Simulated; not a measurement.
Crystal: Co2Ge.

```
Ge Co
1.0
     4.00528    0.00000    0.00000
    -2.00264    3.46867    0.00000
     0.00000    0.00000    5.01505
Ge Co
2 4
Cartesian
  2.0026 1.1562 3.7613
  0.0000 2.3124 1.2538
  0.0000 2.3124 3.7613
  0.0000 0.0000 0.0000
  0.0000 0.0000 2.5075
  2.0026 1.1562 1.2538
```

The cell is a database's computed one.

Alike in all runs: program unnamed; functional PBEsol; potentials or basis built-in PAW; cutoff 420 eV (not typed: the program's choice for these potentials); k mesh 7 × 7 × 5; occupations fermi-dirac, width 0.05 eV.

Starts and where they ended:

| start | free energy over the lowest (meV/atom) | net moment (μB) | site or absolute moments (μB) | gap |
| --- | --- | --- | --- | --- |
| collinear spin, ferromagnetic start of up to 1 μB; fixed moment 4 | 34.5 | 4.00 | Ge -0.02; Co +0.71, +1.34 | - |
| collinear spin, ferromagnetic start of up to 3 μB; fixed moment 12 | 1433.6 | 12.00 | Ge +0.35; Co +2.38, +2.60 | - |
| collinear spin, ferromagnetic start of up to 4 μB; fixed moment 16 | 3300.4 | 16.00 | Ge +0.56; Co +2.98, +3.14 | - |
| collinear spin, ferromagnetic start of up to 1.5 μB; fixed moment 6 | 139.5 | 6.00 | Ge +0.02; Co +1.20, +1.75 | - |
| collinear spin, ferromagnetic start of up to 2 μB; fixed moment 8 | 389.0 | 8.00 | Ge +0.11; Co +1.65, +2.06 | - |
| collinear spin, program default start; fixed moment 0 | 0.0 | 0.00 | - | - |
| collinear spin, ferromagnetic start of up to 0.5 μB; fixed moment 2 | 3.2 | 2.00 | Ge -0.02; Co +0.34, +0.73 | - |
| collinear spin, ferromagnetic start of up to 2.5 μB; fixed moment 10 | 817.6 | 10.00 | Ge +0.23; Co +2.04, +2.34 | - |

All polarised runs hold their moment fixed, so the table maps the energy against it. A still lower state may exist.

Caveats: the total moment is fixed, so each spin has its own Fermi level.

Run times: 8 timed runs behind this (PBEsol single point; inputs of 6 atoms) took 4.1 to 12 s of wall time each (median 9.2 s), on 2 threads of Arm Neoverse V2. Launch command: `dft run input.yaml --threads 2 --pin off --max-ram 5632MiB --backend cpu --events-out ev --progress --plain --runs-dir out`. The hosts were shared, so the times are rough. The program was a development build.
